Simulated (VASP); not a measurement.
# LiPd (P-6m2) in VASP: single point with PBE

Aim: the single point of LiPd with PBE.

All numbers are computed with VASP 6.6.1; they aren't measurements. Logs are shortened: lines on timing, memory, paths and dates and some standing lists are left out, and cuts for length are marked.

## Step 1: The structure

It takes space group P-6m2 (No. 187, hexagonal). Conventional cell: a = 2.767 Å, b = 2.767 Å, c = 4.149 Å, α = 90.00°, β = 90.00°, γ = 120.00°. Around Li (site symmetry -6m2) lie 6 Pd at 2.62 Å and 6 Li at 2.77 Å. Pd (site symmetry -6m2) has 6 Li at 2.62 Å and 6 Pd at 2.77 Å as nearest neighbours.

## Step 2: Single point, PBE

INCAR reads:

```
PREC = Accurate ; ENCUT = 520
EDIFF = 1E-7 ; ISMEAR = 0
SIGMA = 0.1 ; LREAL = F
LASPH = T ; NELM = 100
ALGO = Fast ; ISIF = 2
LWAVE = F ; LCHARG = F
GGA = PE ; NBANDS = 14
```

KPOINTS reads:

```
Automatic mesh
0
Gamma
  9 9 4
```

POSCAR reads:

```
LiPd
1.0
    2.7669990074      0.0000000000      0.0000000000
   -1.3834995037      2.3962914327      0.0000000000
    0.0000000000      0.0000000000      4.1490000000
Li Pd
1 1
Direct
    0.6666666667      0.3333333333      0.0000000000
    0.0000000000      0.0000000000      0.5000000000
```

Potentials or basis: VASP PAW PBE potentials, release 64 (Li_sv, Pd).

Launch:

```bash
$ cat potpaw_PBE.64/Li_sv/POTCAR potpaw_PBE.64/Pd/POTCAR > POTCAR
$ mpirun -np 1 vasp_std > vasp.out
```

OUTCAR:

```text
PREC = Accurate
   ENCUT = 520
   EDIFF = 1E-7
   ISMEAR = 0
   LREAL = F
   LASPH = T
   NELM = 100
   ISIF = 2
   GGA = PE

 ion  position               nearest neighbor table
   1  0.667  0.333  0.000-   2 2.62   2 2.62   2 2.62   2 2.62   2 2.62   2 2.62
   2  0.000  0.000  0.500-   1 2.62   1 2.62   1 2.62   1 2.62   1 2.62   1 2.62

  LATTYP: Found a hexagonal cell.
 ALAT       =     2.7669990074
 C/A-ratio  =     1.4994584345

  Lattice vectors:

 A1 = (   2.7669990074,   0.0000000000,   0.0000000000)
 A2 = (  -1.3834995037,   2.3962914327,   0.0000000000)
 A3 = (   0.0000000000,   0.0000000000,   4.1490000000)

Analysis of symmetry for initial positions (statically):
=====================================================================
 Subroutine PRICEL returns:
 Original cell was already a primitive cell.

 Routine SETGRP: Setting up the symmetry group for a
 hexagonal supercell.

 Subroutine GETGRP returns: Found 12 space group operations
 (whereof 12 operations were pure point group operations)
 out of a pool of 24 trial point group operations.

The static configuration has the point symmetry D_3h.

Analysis of symmetry for dynamics (positions and initial velocities):
=====================================================================
 Subroutine PRICEL returns:
 Original cell was already a primitive cell.

 Routine SETGRP: Setting up the symmetry group for a
 hexagonal supercell.

 Subroutine GETGRP returns: Found 12 space group operations
 (whereof 12 operations were pure point group operations)
 out of a pool of 24 trial point group operations.

The dynamic configuration has the point symmetry D_3h.

 Subroutine INISYM returns: Found 12 space group operations
 (whereof 12 operations are pure point group operations),
 and found     1 'primitive' translations

----------------------------------------------------------------------------------------

                                     Primitive cell

  volume of cell :      27.5101

  direct lattice vectors                    reciprocal lattice vectors
     2.766999007  0.000000000  0.000000000     0.361402370  0.208655756  0.000000000
    -1.383499504  2.396291433  0.000000000     0.000000000  0.417311512  0.000000000
     0.000000000  0.000000000  4.149000000     0.000000000  0.000000000  0.241021933

  length of vectors
     2.766999007  2.766999007  4.149000000     0.417311512  0.417311512  0.241021933

  position of ions in fractional coordinates (direct lattice)
     0.666666667  0.333333333  0.000000000
     0.000000000  0.000000000  0.500000000

  ion indices of the primitive-cell ions
   primitive index   ion index
                 1           1
                 2           2

----------------------------------------------------------------------------------------

 KPOINTS: Automatic mesh

Automatic generation of k-mesh.
 Grid dimensions read from file:
 generate k-points for:    9    9    4

 Generating k-lattice:

  Cartesian coordinates                     Fractional coordinates (reciprocal lattice)
     0.040155819  0.023183973  0.000000000     0.111111111  0.000000000  0.000000000
     0.000000000  0.046367946  0.000000000     0.000000000  0.111111111  0.000000000
     0.000000000  0.000000000  0.060255483     0.000000000  0.000000000  0.250000000

  Length of vectors
     0.046367946  0.046367946  0.060255483

  Shift w.r.t. Gamma in fractional coordinates (k-lattice)
     0.000000000  0.000000000  0.000000000

 Subroutine IBZKPT returns following result:
 ===========================================

 Found     36 irreducible k-points:

 Following reciprocal coordinates:
            Coordinates               Weight
  0.000000  0.000000  0.000000      1.000000
  0.111111  0.000000  0.000000      6.000000
  0.222222  0.000000  0.000000      6.000000
  0.333333  0.000000  0.000000      6.000000
  0.444444  0.000000  0.000000      6.000000
  0.111111  0.111111  0.000000      6.000000
[... 16 lines left out ...]
  0.333333  0.222222  0.250000     24.000000
  0.333333  0.333333  0.250000      4.000000
 [... further k-points ...]
   k-points           NKPTS =     36   k-points in BZ     NKDIM =     36   number of bands    NBANDS=     14
   number of dos      NEDOS =    301   number of ions     NIONS =      2
   total plane-waves  NPLWV =  18432
   dimension x,y,z NGX =    24 NGY =   24 NGZ =   32
   dimension x,y,z NGXF=    48 NGYF=   48 NGZF=   64
   ions per type =               1   1
   NGX,Y,Z   is equivalent  to a cutoff of  14.42, 14.42, 12.82 a.u.
   NGXF,Y,Z  is equivalent  to a cutoff of  28.84, 28.84, 25.64 a.u.
 SYSTEM =  unknown system
   PREC   = accura    normal or accurate (medium, high low for compatibility)
   ISTART =      0    job   : 0-new  1-cont  2-samecut
   ICHARG =      2    charge: 1-file 2-atom 10-const
   ISPIN  =      1    spin polarized calculation?
   LNONCOLLINEAR =      F non collinear calculations
   LSORBIT =      F    spin-orbit coupling
   LASPH  =      T    aspherical Exc in radial PAW
   ENCUT  =  520.0 eV  38.22 Ry    6.18 a.u.   5.14  5.14  7.71*2*pi/ulx,y,z
   NELM   =    100;   NELMIN=  2; NELMDL= -5     # of ELM steps
   EDIFF  = 0.1E-06   stopping-criterion for ELM
   LREAL  =      F    real-space projection
   EDIFFG = 0.1E-05   stopping-criterion for IOM
   NSW    =      0    number of steps for IOM
   IBRION =     -1    ionic relax: 0-MD 1-quasi-New 2-CG
   NFREE  =      0    steps in history (QN), initial steepest desc. (CG)
   ISIF   =      2    stress and relaxation
   ISYM   =      2    0-nonsym 1-usesym 2-fastsym
   POTIM  = 0.5000    time-step for ionic-motion
   TEBEG  =    0.0;   TEEND  =   0.0 temperature during run
   PSTRESS=    0.0 pullay stress
   NELECT =      13.0000    total number of electrons
   NUPDOWN=      -1.0000    fix difference up-down
   EMIN   =  10.00;   EMAX   =-10.00  energy-range for DOS
   EFERMI =   0.00;   METHOD = LEGACY
   ISMEAR =     0;   SIGMA  =   0.10  broadening in eV -4-tet -1-fermi 0-gaus
   EFERMI_NEDOS =   21; number of points for ismear=-14 and -15
   IALGO  =     68    algorithm
   IMIX   =      4    mixing-type and parameters
     AMIX     =   0.40;   BMIX     =  1.00
     AMIX_MAG =   1.60;   BMIX_MAG =  1.00
  volume/ion in A,a.u.               =      13.76        92.82
  Fermi-wavevector in a.u.,A,eV,Ry     =   1.275142  2.409669 22.122902  1.625987
  Thomas-Fermi vector in A             =   2.407871
   LORBIT       =      0    0 simple, 1 ext, 2 COOP (PROOUT), +10 PAW based schemes
   GGA     = PE    functional components
   LHFCALC =     F    Hartree Fock is set to
   AEXX    =    0.0000 exact exchange contribution
   IVDW    =     0    specifies the selected vdW correction
   LEPSILON=     F    determine dielectric tensor
   LRPA    =     F    only Hartree local field effects (RPA)
 non-spin polarized calculation
 RMM-DIIS sequential band-by-band and
 Gauss-broadening in eV      SIGMA  =   0.10
  energy-cutoff  :      520.00
  volume of cell :       27.51
 maximum number of plane-waves:       760
 NGX is ok and might be reduce to    24
   NGX = 11   NGY = 11   NGZ = 15

 number of electron      13.0000003 magnetization

 Free energy of the ion-electron system (eV)
  ---------------------------------------------------
  ext. energy  EPLUGINS =         0.00000000
  ---------------------------------------------------
  free energy    TOTEN  =        -8.02045956 eV

  energy without entropy =       -8.01714728  energy(sigma->0) =       -8.01880342

 E-fermi :   6.2100     XC(G=0): -10.8629

 val. band max:        6.1308611287   @ k =   0.4444   0.0000   0.5000
 cond. band min:       6.2341038206   @ k =   0.2222   0.0000   0.5000
 fundamental gap:      0.1032426919
 Fermi energy:         6.2099514368

 k-point     1 :       0.0000    0.0000    0.0000
  band No.  band energies     occupation
      1     -39.4596      2.00000
      2       0.2955      2.00000
      3       2.3233      2.00000
      4       3.6669      2.00000
      5       3.6669      2.00000
      6       5.1507      2.00000
      7       5.1507      2.00000
      8       7.4133      0.00000
      9      13.8309      0.00000
     10      22.6480      0.00000
     11      22.6480      0.00000
     12      23.6470      0.00000
     13      26.3149      0.00000
     14      26.3149      0.00000

 k-point     2 :       0.1111    0.0000    0.0000
  band No.  band energies     occupation
      1     -39.4551      2.00000
      2       0.6597      2.00000
      3       2.4498      2.00000
      4       3.5083      2.00000
      5       3.9150      2.00000
      6       4.5098      2.00000
      7       5.0923      2.00000
      8       8.3209      0.00000
      9      13.8026      0.00000
     10      20.6626      0.00000
     11      21.3529      0.00000
     12      23.8731      0.00000
     13      26.4601      0.00000
     14      26.8291      0.00000

 k-point     3 :       0.2222    0.0000    0.0000
  band No.  band energies     occupation
      1     -39.4435      2.00000
      2       1.5136      2.00000
      3       2.6786      2.00000
      4       3.4796      2.00000
      5       3.5839      2.00000
      6       4.5911      2.00000
      7       4.9474      2.00000
      8      10.0400      0.00000
      9      13.6026      0.00000
     10      17.5717      0.00000
     11      19.5338      0.00000
     12      23.5966      0.00000
     13      24.0293      0.00000
     14      26.6523      0.00000
[... 324 lines left out ...]
 k-point    23 :       0.3333    0.2222    0.2500
  band No.  band energies     occupation
      1     -39.4182      2.00000
      2       2.5997      2.00000
      3       2.8038      2.00000
      4       3.7784      2.00000
      5       3.9939      2.00000
      6       4.1960      2.00000
      7       8.5859      0.00000
      8      10.5520      0.00000
      9      12.5279      0.00000
     10      14.6912      0.00000
     11      16.9149      0.00000
     12      18.4298      0.00000
     13      21.7669      0.00000
     14      23.7696      0.00000

 k-point    24 :       0.3333    0.3333    0.2500
  band No.  band energies     occupation
      1     -39.4159      2.00000
      2       3.0996      2.00000
      3       3.2346      2.00000
      4       3.4110      2.00000
      5       3.5447      2.00000
      6       4.0593      2.00000
      7       9.7258      0.00000
      8      10.2369      0.00000
      9      12.4721      0.00000
     10      14.9349      0.00000
     11      15.5789      0.00000
     12      17.6830      0.00000
     13      23.0742      0.00000
     14      23.3036      0.00000

 [... further k-points ...]

------------------------ aborting loop because EDIFF is reached ----------------------------------------

  FORCE on cell =-STRESS in cart. coord.  units (eV):
  Direction    XX          YY          ZZ          XY          YZ          ZX
  --------------------------------------------------------------------------------------
  -------------------------------------------------------------------------------------
  Total        0.4325686      0.4325686      0.2993205      0.0000000      0.0000000      0.0000000
  in kB       25.1926275     25.1926275     17.4323132      0.0000000      0.0000000      0.0000000
  external PRESSURE =      22.6058560 kB  Pullay stress =       0.0000000 kB

 VOLUME and BASIS-vectors are now :
 -----------------------------------------------------------------------------
  energy-cutoff  :      520.00
  volume of cell :       27.51
      direct lattice vectors                 reciprocal lattice vectors
     2.766999007  0.000000000  0.000000000     0.361402370  0.208655756  0.000000000
    -1.383499504  2.396291433  0.000000000     0.000000000  0.417311512  0.000000000
     0.000000000  0.000000000  4.149000000     0.000000000  0.000000000  0.241021933

 POSITION                                       TOTAL-FORCE (eV/Angst)
 -----------------------------------------------------------------------------------
      1.38350      0.79876      0.00000         0.000000      0.000000      0.000000
      0.00000      0.00000      2.07450        -0.000000     -0.000000      0.000000
 -----------------------------------------------------------------------------------
    total drift:                               -0.000000      0.000000      0.000000

  FREE ENERGIE OF THE ION-ELECTRON SYSTEM (eV)
  ---------------------------------------------------
  free  energy   TOTEN  =        -8.0204595621 eV

  energy  without entropy=       -8.0171472754  energy(sigma->0) =       -8.01880342
```

Run time: 9.4 s. Hardware: 1 thread of Intel Xeon 6975P-C (Granite Rapids), shared host; peak memory 0.15 GiB.

What came out:

```yaml
Free_energy: -8.0205 eV
Band_gap_on_the_k_mesh: none (metal or under the smearing width)
```

Caveat: the k mesh is coarse (spacing up to 0.38 Å⁻¹), so the values aren't converged; the cutoff is under 1.25 times the usual one of these potentials, so pressure, stress and relaxed cells hold a basis-set (Pulay) error.
